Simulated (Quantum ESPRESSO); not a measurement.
Here is a Quantum ESPRESSO 7.5 calculation.

run.py

```python
import numpy as np
from ase.calculators.espresso import Espresso, EspressoProfile
from ase.io import read

atoms = read('TiSi.cif')

input_data = {
    'control': {'calculation': 'scf', 'prefix': 'pwscf', 'outdir': './tmp', 'tprnfor': True, 'tstress': True, 'disk_io': 'nowf'},
    'system': {'ecutwfc': 45.0, 'ecutrho': 360.0, 'nbnd': 14, 'occupations': 'smearing', 'smearing': 'fd', 'degauss': 0.00367493},
    'electrons': {'conv_thr': 4e-10, 'electron_maxstep': 120, 'mixing_beta': 0.5},
}
pseudopotentials = {'Si': 'si_pbesol_v1.uspp.F.UPF', 'Ti': 'ti_pbesol_v1.4.uspp.F.UPF'}
profile = EspressoProfile(command='mpirun -n 2 pw.x -nk 2', pseudo_dir='pseudo')
dft = Espresso(profile=profile, input_data=input_data, pseudopotentials=pseudopotentials, kpts=(7, 10, 10), koffset=(0, 0, 0))
atoms.calc = dft

print(f'energy {atoms.get_potential_energy():.8f} eV')
print('forces (eV/A)')
print(np.round(atoms.get_forces(), 6))
print('stress (eV/A^3, Voigt)')
print(np.round(atoms.get_stress(), 8))
print(f'Fermi level {dft.get_fermi_level():.4f} eV')
```

File TiSi.cif:

```cif
data_TiSi
_cell_length_a 3.79894900
_cell_length_b 2.80027374
_cell_length_c 2.80027374
_cell_angle_alpha 80.35922307
_cell_angle_beta 90.00000000
_cell_angle_gamma 90.00000000
_space_group_name_H-M_alt 'P1'
_space_group_name_Hall 'P 1'
_space_group_IT_number 1
loop_
_space_group_symop_operation_xyz
'x,y,z'
loop_
_atom_site_label
_atom_site_type_symbol
_atom_site_symmetry_multiplicity
_atom_site_Wyckoff_symbol
_atom_site_fract_x
_atom_site_fract_y
_atom_site_fract_z
_atom_site_occupancy
Ti1 Ti 1 a 0.0000000000 0.0448360000 0.0448360000 1
Si1 Si 1 a 0.5000000000 0.5566640000 0.5566640000 1
```

Potentials or basis: GBRV 1.5 PBEsol.

The run is started by

```sh
$ OMP_NUM_THREADS=1 python run.py
```

Q: What does it give for the largest force?

A: 0.042 eV/Å.

Q: Predict the band gap on the k mesh.

A: None (metal or under the smearing width).

Q: Predict the pressure.

A: -4.5 GPa.

Stress tensor (GPa, compression positive):
```
-3.85  0.00  0.00
 0.00 -4.95 -0.59
 0.00 -0.59 -4.75
```

The PBEsol single point behind this (2 atoms in its input) took 17 s (wall time) on 2 MPI ranks of Arm Neoverse V2. The host was shared, so the time is rough.
